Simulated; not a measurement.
Density of states of Cu2Te (P6/mmm, a = 4.265 Å, b = 4.265 Å, c = 8.824 Å, α = 90.00°, β = 90.00°, γ = 120.00°), in states per eV and primitive cell, averaged over bins of 0.4 eV. The calculation used DFT r2SCAN, scalar-relativistic, plane waves, PAW.

Cutoff 500 eV; k points 12×12×4 on the computed 6-atom cell (Γ-centred); Gaussian smearing, width 0.10 eV; no spin polarisation.

The cell is relaxed at this level. The states (both spins) are summed by tetrahedra on a 18×18×6 mesh at the self-consistent density. Energies are bin centres; the table starts no lower than −8 eV and ends at 6 eV, or lower where the solved bands end.

It is a metal at this level.

```
E − E_F (eV) total Cu 3d Te 5p Cu 4s Te 5s
       -6.95   1.26   0.10   0.55   0.56   0.02
       -6.55   2.77   0.37   1.22   1.02   0.11
       -6.15   3.36   0.67   1.61   0.89   0.13
       -5.75   1.83   0.45   0.79   0.40   0.14
       -5.35   1.52   0.44   0.73   0.29   0.03
       -4.95   3.84   1.53   1.86   0.36   0.03
       -4.55  10.69   6.12   4.14   0.20   0.10
       -4.15   6.59   5.20   0.84   0.43   0.07
       -3.75  20.88  19.32   0.58   0.71   0.09
       -3.35  15.94  14.48   1.01   0.22   0.04
       -2.95  11.23  10.36   0.68   0.05   0.07
       -2.55  18.77  17.42   0.99   0.10   0.18
       -2.15  16.73  14.50   1.72   0.29   0.07
       -1.75   4.46   2.61   1.44   0.25   0.05
       -1.35   4.89   2.14   2.34   0.22   0.04
       -0.95   2.51   1.11   1.19   0.09   0.02
       -0.55   1.34   0.56   0.66   0.04   0.02
       -0.15   1.63   0.43   0.75   0.24   0.01
        0.25   2.25   0.35   0.94   0.50   0.02
        0.65   1.80   0.14   0.78   0.43   0.06
        1.05   0.79   0.05   0.40   0.17   0.04
        1.45   1.19   0.15   0.25   0.58   0.06
        1.85   2.07   0.22   0.48   0.96   0.08
        2.25   1.92   0.14   0.32   0.95   0.08
        2.65   1.90   0.08   0.20   0.97   0.12
        3.05   1.57   0.06   0.14   0.58   0.06
        3.45   1.43   0.04   0.13   0.33   0.04
        3.85   3.24   0.07   0.30   0.62   0.04
        4.25   3.62   0.07   0.36   0.77   0.04
        4.65   3.45   0.05   0.37   0.63   0.03
        5.05   2.74   0.04   0.35   0.61   0.04
        5.45   3.80   0.04   0.29   0.44   0.02
```

The columns after the total are the Löwdin projections on the occupied valence shells of the potentials. The rest of the total lies in shells that are empty in the free atom, which aren't projected, and between the atoms.

Spin-orbit coupling is left out, which matters for the bands of heavy elements. The cell holds layers, and where no dispersion correction was added their binding is poorly described.

Whether Cu2Te exists in this form wasn't checked.

Cost: 1 run of about 4.8 core-minutes, on Arm Neoverse V1 (shared hosts).